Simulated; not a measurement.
Write the native input for the program that does the following.

```
Task                  : relaxation of cell and atoms
Functional            : PBEsol
Potentials or basis   : built-in PAW
Cutoff                : 420 eV (not typed: the program's choice for these potentials)
k mesh                : 10 × 10 × 10
Occupations           : fermi-dirac, width 0.05 eV
Spin                  : no spin polarisation
Target pressure       : 30 GPa
Target pressure (GPa) : 30
```

TiAl3:

```
CELL_PARAMETERS angstrom
-1.91111 1.91111 4.28067
1.91111 -1.91111 4.28067
1.91111 1.91111 -4.28067
ATOMIC_POSITIONS crystal
Ti 0.00000 0.00000 0.00000
Al 0.25000 0.75000 0.50000
Al 0.75000 0.25000 0.50000
Al 0.50000 0.50000 0.00000
```

The cell comes from a database or a generator and needn't be the stable form of this composition.

These files were run (other wordings do the same):

input.yaml

```yaml
crystal:
  lattice:
    - [-1.9111067713, 1.9111067713, 4.2806687947]
    - [1.9111067713, -1.9111067713, 4.2806687947]
    - [1.9111067713, 1.9111067713, -4.2806687947]
  atoms:
    - { symbol: Ti, position: [0.0, 0.0, 0.0] }
    - { symbol: Al, position: [0.25, 0.75, 0.5] }
    - { symbol: Al, position: [0.75, 0.25, 0.5] }
    - { symbol: Al, position: [0.5, 0.5, 0.0] }
hamiltonian:
  xc: pbesol
  pseudopotentials: { kind: paw }
kpoints:
  mp_grid: { grid: [10, 10, 10] }
scf:
  occupations: { method: fermi_dirac, width: 0.05 }
output:
  forces: true
  stress: true
  eigenvalues: true
  write_density: true
  write_potential: true
  elf: true
  volumetric_format: npy
relax:
  f_tol: 0.01
  max_steps: 40
  cell: { stress_tol: 0.05, p_target: 30.0 }
```

Potentials or basis: built-in PAW.

Launch:

```sh
$ dft run input.yaml --threads 2 --pin off --max-ram 5632MiB --backend cpu --events-out ev --progress --plain --runs-dir out
```

It gave:

```yaml
Relaxed_volume: 12.93 Å³/atom
Relaxed_cell: a = 4.745 Å, b = 4.745 Å, c = 4.745 Å, α = 135.52°, β = 135.52°, γ = 64.73°
Space_group_after_relaxing_to_0.05_Å: I4/mmm (No. 139)
Energy_change_on_relaxing_the_enthalpy_is_what_falls: +211.8 meV/atom
Ionic_steps: 8
Pressure_after_relaxing: 30.0 GPa
Band_gap_on_the_k_mesh: none (metal or under the smearing width)
```

Caveat: the volume moved by over 15 %; the plane-wave basis is chosen anew once the cell has moved, so the energies of steps on either side of that aren't comparable; the PAW data sets come from PBE, with cores solved anew for the run's functional, which leaves a small shift of forces and pressure.

Wall time 20 s on 2 threads of Arm Neoverse V2, with other jobs on the host, peak memory 0.43 GiB.
